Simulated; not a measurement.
# AlRh: single point with PBE

The system is AlRh.

```
CELL_PARAMETERS angstrom
2.97732 0.00000 0.00000
0.00000 2.97732 0.00000
0.00000 0.00000 2.97732
ATOMIC_POSITIONS crystal
Rh 0.50000 0.50000 0.50000
Al 0.00000 0.00000 0.00000
```

The cell comes from a database or a generator and needn't be the stable form of this composition.

```
Program             : unnamed code
Task                : single point
Functional          : PBE
Potentials or basis : built-in PAW
Cutoff              : 420 eV (not typed: the program's choice for these potentials)
k mesh              : 9 × 9 × 9
Occupations         : gaussian, width 0.019 eV
Spin                : no spin polarisation
```

| Item | Value |
| --- | --- |
| Pressure | 4.8 GPa |
| Band gap on the k mesh | none (metal or under the smearing width) |

Levels at points of the mesh, in eV from the Fermi level:
```
           k point  band 7  band 8  band 9  band 10  band 11  band 12  band 13  band 14
(0.00, 0.00, 0.00)   -4.84   -1.59   -1.59    -1.59     5.19     5.19     5.19     9.65
```

Run time: 0.59 s on 2 threads of Arm Neoverse V1, on a shared host, peak memory 0.27 GiB.
